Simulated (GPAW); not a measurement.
# HgPd (Potarite) (P4/mmm) in GPAW: phonons with vdW-DF

Aim: the phonons of HgPd (Potarite) with vdW-DF.

Program: GPAW 26.7.0. These are calculated values, not measurements. Logs are shortened: lines on timing, memory, paths and dates and some standing lists are left out, and cuts for length are marked. The log counts tension as positive stress, the text compression.

### 1 Starting point

The structure is tetragonal, space group P4/mmm (No. 123). The conventional cell has a = 3.026 Å, b = 3.026 Å, c = 3.702 Å, α = 90.00°, β = 90.00°, γ = 90.00°. Hg (site symmetry 4/mmm) has 8 Pd at 2.83 Å and 4 Hg at 3.03 Å as nearest neighbours. Pd (site symmetry 4/mmm) is surrounded by 8 Hg at 2.83 Å and 4 Pd at 3.03 Å.

### 2 Phonons, vdW-DF

run.py

```python
import json
import numpy as np
from ase import Atoms
from ase.constraints import FixSymmetry
from ase.io import write
from ase.optimize import BFGS
from phonopy import Phonopy
from phonopy.structure.atoms import PhonopyAtoms
from gpaw import GPAW, PW

atoms = Atoms(['Hg', 'Pd'],
              cell=[[3.026, 0.0, 0.0],
                    [0.0, 3.026, 0.0],
                    [0.0, 0.0, 3.702]],
              scaled_positions=[[0.0, 0.0, 0.0],
                                [0.5, 0.5, 0.5]],
              pbc=True)

calc = GPAW(mode=PW(600),
            xc={'name': 'vdW-DF', 'backend': 'libvdwxc'},
            kpts={'size': (9, 9, 7), 'gamma': True},
            occupations={'name': 'fermi-dirac', 'width': 0.05},
            nbands=25,
            convergence={'density': 1e-06, 'eigenstates': 1e-09},
            maxiter=150,
            txt='gpaw.txt')
atoms.calc = calc
atoms.set_constraint(FixSymmetry(atoms))
BFGS(atoms, trajectory='relax.traj', logfile='-').run(fmax=0.005, steps=40)
atoms.set_constraint()
energy = atoms.get_potential_energy()
forces = atoms.get_forces()
calc.write('gs.gpw')
write('result.traj', atoms)
print('Cell:', atoms.cell.cellpar().round(4))
print(atoms.get_scaled_positions().round(5))

def force_constants(scale):
    unit = PhonopyAtoms(symbols=atoms.get_chemical_symbols(), cell=atoms.cell[:] * scale**(1 / 3),
                        scaled_positions=atoms.get_scaled_positions())
    ph = Phonopy(unit, supercell_matrix=np.diag([1, 1, 1]), primitive_matrix=np.eye(3), symprec=1e-4)
    ph.generate_displacements(distance=0.03)
    forces = []
    for i, sc in enumerate(ph.supercells_with_displacements):
        a = Atoms(sc.symbols, cell=sc.cell, scaled_positions=sc.scaled_positions, pbc=True)
        c = GPAW(mode=PW(600),
                 xc={'name': 'vdW-DF', 'backend': 'libvdwxc'},
                 kpts={'size': (9, 9, 7), 'gamma': True},
                 occupations={'name': 'fermi-dirac', 'width': 0.05},
                 nbands=25,
                 convergence={'density': 1e-06, 'eigenstates': 1e-09},
                 maxiter=150,
                 txt=f'disp-{scale:.3f}-{i:02d}.txt')
        a.calc = c
        f = a.get_forces()
        forces.append(f - f.mean(axis=0))
        print(f'displacement {i}: drift', f.mean(axis=0).round(5), flush=True)
    ph.forces = forces
    ph.produce_force_constants()
    ph.symmetrize_force_constants()
    return ph

qpoints = [[0.0, 0.0, 0.0]]
results = {}
for scale in [1.0]:
    ph = force_constants(scale)
    ph.run_qpoints(qpoints)
    nu = ph.qpoints.frequencies * 33.35641  # THz to cm^-1
    results[f'{scale:.3f}'] = nu.tolist()
    for qp, f in zip(qpoints, nu):
        print(scale, np.round(qp, 4), f.round(2))
json.dump(results, open('phonons.json', 'w'))
```

Potentials or basis: GPAW PAW data sets (gpaw-data 1.2.1), pw.

Run with:

```
> OMP_NUM_THREADS=1 python run.py
```

gpaw.txt:

```text
__  _  _
 | _ |_)|_||  |
 |__||  | ||/\| - 26.7.0

Input parameters:
  mode=PW(ecut=600.0),
  convergence={'density': 1e-06, 'eigenstates': 1e-09},
  kpts=MonkhorstPack(size=(9, 9, 7), gamma=True),
  maxiter=150,
  nbands=25,
  occupations=Occupations(name='fermi-dirac', width=0.05),
  xc=XC(name='vdW-DF', backend='libvdwxc')

Diagonalizing LCAO Hamiltonian
Converting LCAO to pw mode
   .------.
  /|      |
 * |      |
 | |      |
 | | Pd   |
 | .------.
 |/      /
 Hg-----*

Atoms  # Å, Bohr magnetons
|   | symbol |        x |        y |        z |    initial magnetic moments |
|---|--------|----------|----------|----------|-----------------------------|
| 0 |     Hg | 0.000000 | 0.000000 | 0.000000 | ( 0.0000,  0.0000,  0.0000) |
| 1 |     Pd | 1.513000 | 1.513000 | 1.851000 | ( 0.0000,  0.0000,  0.0000) |

Unit cell  # Å
| periodic |        x |        y |        z |  lengths |    angles |
|----------|----------|----------|----------|----------|-----------|
|      yes | 3.026000 | 0.000000 | 0.000000 | 3.026000 | 90.000000 |
|      yes | 0.000000 | 3.026000 | 0.000000 | 3.026000 | 90.000000 |
|      yes | 0.000000 | 0.000000 | 3.702000 | 3.702000 | 90.000000 |

Number of symmetries: 16
Symmetry operations  # r_c * U_cc + t_c -> r_c
|    | kind |            matrix            |
|----|------|------------------------------|
|  0 |  E   |  1, 0, 0,  0, 1, 0,  0, 0, 1 |
|  1 |  σ   |  1, 0, 0,  0, 1, 0,  0, 0,-1 |
|  2 |  σ   |  1, 0, 0,  0,-1, 0,  0, 0, 1 |
|  3 |  C2  |  1, 0, 0,  0,-1, 0,  0, 0,-1 |
|  4 |  σ   |  0, 1, 0,  1, 0, 0,  0, 0, 1 |
|  5 |  C2  |  0, 1, 0,  1, 0, 0,  0, 0,-1 |
|  6 |  C4  |  0, 1, 0, -1, 0, 0,  0, 0, 1 |
|  7 |  S4  |  0, 1, 0, -1, 0, 0,  0, 0,-1 |
|  8 |  C4  |  0,-1, 0,  1, 0, 0,  0, 0, 1 |
|  9 |  S4  |  0,-1, 0,  1, 0, 0,  0, 0,-1 |
| 10 |  σ   |  0,-1, 0, -1, 0, 0,  0, 0, 1 |
| 11 |  C2  |  0,-1, 0, -1, 0, 0,  0, 0,-1 |
| 12 |  σ   | -1, 0, 0,  0, 1, 0,  0, 0, 1 |
| 13 |  C2  | -1, 0, 0,  0, 1, 0,  0, 0,-1 |
| 14 |  C2  | -1, 0, 0,  0,-1, 0,  0, 0, 1 |
| 15 |  i   | -1, 0, 0,  0,-1, 0,  0, 0,-1 |

BZ-sampling:
  Number of BZ points: 567
  Number of IBZ points: 60

  Monkhorst-Pack size: [9, 9, 7]
  Monkhorst-Pack shift: [0, 0, 0]

K-points  # in reciprocal-cell coordinates
|     |                                coordinates |     weight |
|-----|--------------------------------------------|------------|
|   0 | (  0.00000000,   0.00000000,   0.00000000) | 0.00176367 |
|   1 | (  0.00000000,   0.00000000,   0.14285714) | 0.00352734 |
|   2 | (  0.00000000,   0.00000000,   0.28571429) | 0.00352734 |
|   3 | (  0.00000000,   0.00000000,   0.42857143) | 0.00352734 |
|   4 | (  0.11111111,   0.00000000,   0.00000000) | 0.00705467 |
|   5 | (  0.11111111,   0.00000000,   0.14285714) | 0.01410935 |
|   6 | (  0.11111111,   0.00000000,   0.28571429) | 0.01410935 |
|   7 | (  0.11111111,   0.00000000,   0.42857143) | 0.01410935 |
|   8 | (  0.11111111,   0.11111111,   0.00000000) | 0.00705467 |
|   9 | (  0.11111111,   0.11111111,   0.14285714) | 0.01410935 |
| ... |                                            |            |
|  59 | (  0.44444444,   0.44444444,   0.42857143) | 0.01410935 |

Plane wave coefficients: 1151
Cutoff: 600.0 eV

Spin-components: 1 (collinear spins)
Bands:           25
Projectors:      12
Spin-degeneracy: 2
Datatype:        complex128

Parallelization:
  kpt:    1
  domain: 1
  band:   1

Density:
  Valence electrons: 34.0
  Components: 1
  Grid points: [18 18 21]
  Charge: 0.0  # |e|

Potential:
  Grid points: [18 18 21]

species:
  Hg:
    name:    Mercury
    Z:       80.0
    valence: 18
    core:    62
    charge:  0.0  # [|e|]
    compensation charges:
      type: gauss
      rc: 0.41  # [Å]
      lmax: 2
    cutoffs:
      filter: 2.17  # [Å]
      core: 2.06  # [Å]
    projectors
    | kind |    occ | energy [eV] | rcut [Å] |
    |------|--------|-------------|----------|
    |   6s |  2.000 |      -6.686 |    1.307 |
    |   5p |  6.000 |     -66.502 |    1.291 |
    |   6p |  0.000 |      -1.016 |    1.291 |
    |   5d | 10.000 |      -9.835 |    1.302 |
    |    s |        |      20.525 |    1.307 |
    |    d |        |      17.376 |    1.302 |

    Using partial waves for Hg as LCAO basis

  Pd:
    name:    Palladium
    Z:       46.0
    valence: 16
    core:    30
    charge:  0.0  # [|e|]
    compensation charges:
      type: gauss
      rc: 0.38  # [Å]
      lmax: 2
    cutoffs:
      filter: 2.38  # [Å]
      core: 2.28  # [Å]
    projectors
    | kind |    occ | energy [eV] | rcut [Å] |
    |------|--------|-------------|----------|
    |   5s |  0.000 |      -3.197 |    1.228 |
    |   4p |  6.000 |     -51.116 |    1.360 |
    |   5p |  0.000 |      -0.334 |    1.360 |
    |   4d | 10.000 |      -3.956 |    1.228 |
    |    s |        |      24.014 |    1.228 |
    |    d |        |      23.256 |    1.228 |

    Using partial waves for Pd as LCAO basis

Reference energy: -670399.993490  # eV

eigensolver:
  PPCG
  Converge bands: occupied
  niter=2

density mixing:
  MSR1-Mixer
  Pratt-step length: 0.05
  Maximum mixing coefficient: 0.75
  Old densities: 10
  SVD Regularization: 0.005
  Good broyden scale: 1.0
  Trust region scale: 1.0
  Backstep threshold: 4.0
  History deletion threshold: 6.0
  Fourier metric: weight=20.0, sigma=0.015

occupation numbers:
  Fermi-Dirac:
    width: 0.0500  # eV

poisson solver:
  ecut: 4800.0  # eV

xc functional:
  name: vdW-DF with libvdwxc
  Mode: serial
  Semilocal: GGA_X_PBE_R+LDA_C_PW with 2 nearest neighbor stencil
  Local blocksize: 36 x 36 x 42
  PAW datasets: revPBE

convergence criteria:
- Maximum integral of absolute [dens]ity change: 1e-06 electrons / valence electron
- Maximum integral of absolute [eigenst]ate change: 1e-09 eV^2 / valence electron
- Maximum [total energy] change in last 3 cyles: 0.0005 eV / valence electron
maximum number of iterations: 150

SCF iterations
|iter     | |      energy | eigst |  dens |
|---------|-|-------------|-------|-------|
|iter:   1| | -149.580235 | +0.06 |       |
|iter:   2| | -149.380732 | -2.18 | -1.29 |
|iter:   3| | -149.047591 | -1.64 | -1.36 |
|iter:   4| | -149.065460 | -2.72 | -1.83 |
|iter:   5| | -149.080402 | -2.84 | -2.05 |
|iter:   6| | -149.081760c| -3.86 | -2.74 |
|iter:   7| | -149.081791c| -5.45 | -3.63 |
|iter:   8| | -149.081790c| -6.51 | -3.92 |
|iter:   9| | -149.081790c| -7.82 | -4.47 |
|iter:  10| | -149.081790c| -8.74 | -5.28 |
|iter:  11| | -149.081790c| -9.24c| -5.89 |
|iter:  12| | -149.081790c|-10.08c| -6.62c|

Converged in 12 steps
Energy contributions relative to reference atoms: (reference = -670399.993490)

Energy contributions:
  Kinetic:          48.306719
  Coulomb:         -43.948874
  Zero:             -2.662360
  External:          0.000000
  Xc:             -150.775366
  Entropy:          -0.003819
  Spinorbit:         0.000000
  ----------------------------
  Free energy:    -149.083699
  Extrapolated:   -149.081790

dipole moment: (-10.404726, -10.404726, -12.729113)  # |e|*Ang

Fermi level: 10.152
Eigenvalues  # (at kpt = [0.000, 0.000, 0.000])
| band index |      eig [eV] | occ [0-2] |
|------------|---------------|-----------|
|          0 |       -53.988 |     2.000 |
|        ... |               |           |
|          9 |         2.709 |     2.000 |
|         10 |         2.709 |     2.000 |
|         11 |         3.151 |     2.000 |
|         12 |         6.637 |     2.000 |
|         13 |         7.211 |     2.000 |
|         14 |         8.450 |     2.000 |
|         15 |         8.450 |     2.000 |
|         16 |         8.586 |     2.000 |
|         17 |        12.858 |     0.000 |
|         18 |        18.329 |     0.000 |
|         19 |        18.329 |     0.000 |
|         20 |        18.629 |     0.000 |
|         21 |        25.176 |     0.000 |
|         22 |        25.520 |     0.000 |
|         23 |        26.500 |     0.000 |
|         24 |        28.306 |     0.000 |

No gap
No difference between direct/indirect transitions

Forces  # eV/Ang
|       x |       y |       z |
|---------|---------|---------|
| 0.00000 | 0.00000 | 0.00000 |  # Hg   0
| 0.00000 | 0.00000 | 0.00000 |  # Pd   1

# Writing to gs.gpw (mode='')
```

Run time: 4 min. Hardware: 1 thread of Arm Neoverse V1, shared host; peak memory 0.46 GiB.

What came out:

```yaml
Free_energy: -149.0837 eV
Band_gap_on_the_k_mesh: none (metal or under the smearing width)
Highest_phonon_frequency_at_Γ: 191 cm⁻¹
```

Final structure:
```
Hg Pd
1.0
     3.02600    0.00000    0.00000
     0.00000    3.02600    0.00000
     0.00000    0.00000    3.70200
Hg Pd
1 1
Direct
  0.00000 0.00000 0.00000
  0.50000 0.50000 0.50000
```

Levels at points of the mesh, in eV from the Fermi level:
| k point | band 13 | band 14 | band 15 | band 16 | band 17 | band 18 | band 19 | band 20 | band 21 |
| --- | --- | --- | --- | --- | --- | --- | --- | --- | --- |
| (0.00, 0.00, 0.00) | -3.51 | -2.94 | -1.70 | -1.70 | -1.57 | 2.71 | 8.18 | 8.18 | 8.48 |

Phonon frequencies in cm⁻¹ (negative: imaginary):
```tsv
q point	frequencies
(0.000, 0.000, 0.000)	0 0 0 144 144 191
```
